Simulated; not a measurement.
# How much do the gradients of LaTiNO2 depend on the method?

Cell: a computed structure from the Materials Project (it need not be an observed phase), taken as it stands.

```
CELL_PARAMETERS angstrom
5.57518 0.00000 0.00000
0.00000 5.56377 0.00000
-0.01253 0.00000 8.06911
ATOMIC_POSITIONS crystal
La 0.25148 0.50648 0.24203
La 0.24462 0.50443 0.75767
La 0.74852 0.00648 0.75797
La 0.75538 0.00443 0.24233
Ti 0.73542 0.50735 0.00254
Ti 0.75261 0.50367 0.48502
Ti 0.26458 0.00735 0.99746
Ti 0.24739 0.00367 0.51497
N 0.44886 0.29629 0.99995
N 0.75843 0.50075 0.25328
N 0.55114 0.79629 0.00005
N 0.24157 0.00075 0.74672
O 0.55469 0.19650 0.49905
O 0.93986 0.17944 0.99983
O 0.05872 0.30920 0.49845
O 0.76897 0.49594 0.74922
O 0.44531 0.69650 0.50095
O 0.06014 0.67944 0.00017
O 0.94128 0.80920 0.50155
O 0.23103 0.99594 0.25078
```

Sites (sets of like atoms) are named by element and the number of their first atom in this list.

First run. All values are calculated (DFT, PBE, plane waves and PAW, scalar-relativistic, 420 eV cutoff, Γ-centred 4×4×3 k-points, Fermi–Dirac smearing 0.02 eV), not measured.

```csv
site,atom,V_zz (10²¹ V/m²),η
La1,1,-14.07,0.51
La2,2,-13.68,0.46
Ti5,5,1.35,0.39
Ti6,6,-4.96,0.05
N9,9,-2.49,0.37
N10,10,-3.00,0.02
O13,13,1.67,0.14
O14,14,1.17,0.90
O15,15,1.68,0.75
O16,16,0.23,0.78
```

Second run. The same atoms and settings, except that the functional is r2SCAN and the cutoff is 500 eV.

Question: Given the first result, estimate the second.

Answer: 

| site | atom | V_zz | η | change of V_zz |
| --- | --- | --- | --- | --- |
| La1 | 1 | -14.31 | 0.50 | -0.24 |
| La2 | 2 | -13.94 | 0.46 | -0.26 |
| Ti5 | 5 | 1.35 | 0.43 | 0.00 |
| Ti6 | 6 | -4.79 | 0.05 | +0.17 |
| N9 | 9 | -2.30 | 0.42 | +0.19 |
| N10 | 10 | -2.77 | 0.02 | +0.23 |
| O13 | 13 | 1.90 | 0.13 | +0.23 |
| O14 | 14 | 1.24 | 0.89 | +0.07 |
| O15 | 15 | 1.94 | 0.73 | +0.26 |
| O16 | 16 | 0.35 | 0.64 | +0.12 |

The largest change of V_zz is on La2, from -13.68 to -13.94. In per cent, |V_zz| changes by +2 on La, -3 to +1 on Ti, -8 on N, +6 to +16 on O (all sites that start above 0.5).

Without spin–orbit coupling (the program notes it for La) the gradients can shift by some per cent, and by up to a factor of two, as the program warns.
For the second run: The largest force is 0.3 eV/Å, so the atoms aren't at the calculated equilibrium and relaxing them would move these values.

Timing: of two timed runs behind this (inputs of 20 atoms), the shorter took 57 s of wall time and the longer 2 min, on one thread of Intel Xeon Platinum 8488C (Sapphire Rapids). Launch command: `dft run input.yaml --threads 1 --pin off --max-ram 2560MiB --backend cpu --events-out ev --progress --plain --runs-dir out`. The hosts were shared with other jobs. The program was a development build.
